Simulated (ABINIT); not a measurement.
Si:

```
Si
1.0
     0.00000    2.72185    2.72185
     2.72185    0.00000    2.72185
     2.72185    2.72185    0.00000
Si
2
Direct
  0.50000 0.50000 0.50000
  0.75000 0.75000 0.75000
```

| Property | Result |
| --- | --- |
| Program | ABINIT 10.8.3 (patched build) |
| Task | relaxation of cell and atoms |
| Functional | LDA |
| Potentials or basis | PseudoDojo NC SR LDA v0.4.1 standard |
| Cutoff | 435 eV |
| k mesh | 6 × 6 × 6 |
| Occupations | fermi-dirac, width 0.05 eV |
| Spin | no spin polarisation |

At the start: pressure -2.4 GPa; volume 20.16 Å³/atom.

How do energy, volume and symmetry change on relaxing?

Over 4 steps the energy falls by 4.1 meV/atom and the volume is 19.64 Å³/atom (-2.6 %); space group Fd-3m (No. 227, to 0.05 Å).

The path:
| step | energy change (eV) | largest force (eV/Å) | pressure (GPa) | volume (Å³) |
| --- | --- | --- | --- | --- |
| 1 | 0.0000 | 0.0000 | -2.43 | 40.33 |
| 2 | -0.0039 | 0.0000 | -1.78 | 40.03 |
| 3 | -0.0082 | 0.0000 | 0.07 | 39.24 |
| 4 | -0.0082 | 0.0000 | 0.00 | 39.27 |

Final structure:
```
Si
1.0
     0.00000    2.69784    2.69784
     2.69784    0.00000    2.69784
     2.69784    2.69784    0.00000
Si
2
Cartesian
  2.6978 2.6978 2.6978
  4.0468 4.0468 4.0468
```

The LDA cell relaxation behind this (2 atoms in its input) took 5.6 s on one thread of AMD EPYC 9R45 (Zen 5). Command: `abinit run.abi > log 2>&1`. The host was shared with other jobs, which can slow a run.
